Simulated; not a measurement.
How far is PAW off for HgPd?

```
Hg Pd
1.0
     3.02995    0.00000    0.00000
     0.00000    3.02995    0.00000
     0.00000    0.00000    3.69200
Hg Pd
1 1
Direct
  0.00000 0.00000 0.00000
  0.50000 0.50000 0.50000
```

Atoms are numbered in the order listed.

The geometry is COD entry 1537801, unchecked; take it as a test cell.

Spin polarisation is left out, and whether a magnetic state lies lower isn't shown here.

Spin–orbit coupling is left out, though it moves levels of the heavy atoms by tenths of an eV or more.

All numbers are computed: DFT, PBE, PAW with the program's default frozen-core files, scalar-relativistic; DFT, PBE, all-electron PAW with datasets made for the crystal, scalar-relativistic; DFT, PBE, all-electron LAPW, scalar-relativistic.

For PAW: a Γ-centred 11×11×9 k mesh, Fermi–Dirac smearing of 0.05 eV, cutoff 420 eV, no spin polarisation. The crystal-made all-electron datasets (AE datasets) take a cutoff of 260 eV at this cell. LAPW targets a basis error of 0.5 meV/atom. The runs share mesh, smearing and spin set-up. Plane-wave (PAW) pressures include the program's estimate of the Pulay term.

Stress and pressure are positive in compression.

No spin–orbit coupling: at heavy atoms the gradients can be off by tens of per cent for that reason.

In a metal, gradients converge slowly with the k mesh: the values move by tens of per cent from one mesh to another, at times in sign, so only the comparison on one mesh counts.

Levels count from the Fermi level.

```
                             quantity     PAW  AE datasets    LAPW
                       pressure (GPa)    8.29         8.23    8.23
                      stress xx (GPa)    8.04         7.98    7.98
                      stress zz (GPa)    8.79         8.74    8.74
       highest filled level at Z (eV)  -1.608       -1.607  -1.607
         lowest empty level at Z (eV)  12.743       12.739  12.739
       highest filled level at X (eV)  -2.017       -2.015  -2.015
         lowest empty level at X (eV)   0.177        0.177   0.177
       highest filled level at Γ (eV)  -1.425       -1.423  -1.423
         lowest empty level at Γ (eV)   2.698        2.698   2.698
field gradient Vzz at Hg1 (10²¹ V/m²)   -9.43        -9.39       –
field gradient Vzz at Pd2 (10²¹ V/m²)    2.42         2.40       –
```

PAW's pressure differs from the LAPW value by +0.06 GPa. Datasets made for the crystal and LAPW share parts of one code, so their agreement isn't an independent check.

Time and hardware: 3 timed runs behind this (inputs of 2 atoms) needed 16 to 94 s of wall time each, on one thread (processor not recorded). Launch command: `dft run input.yaml --threads 1 --pin off --max-ram 2048MiB --backend cpu --events-out ev --progress --plain --runs-dir out`. The program was a development build.
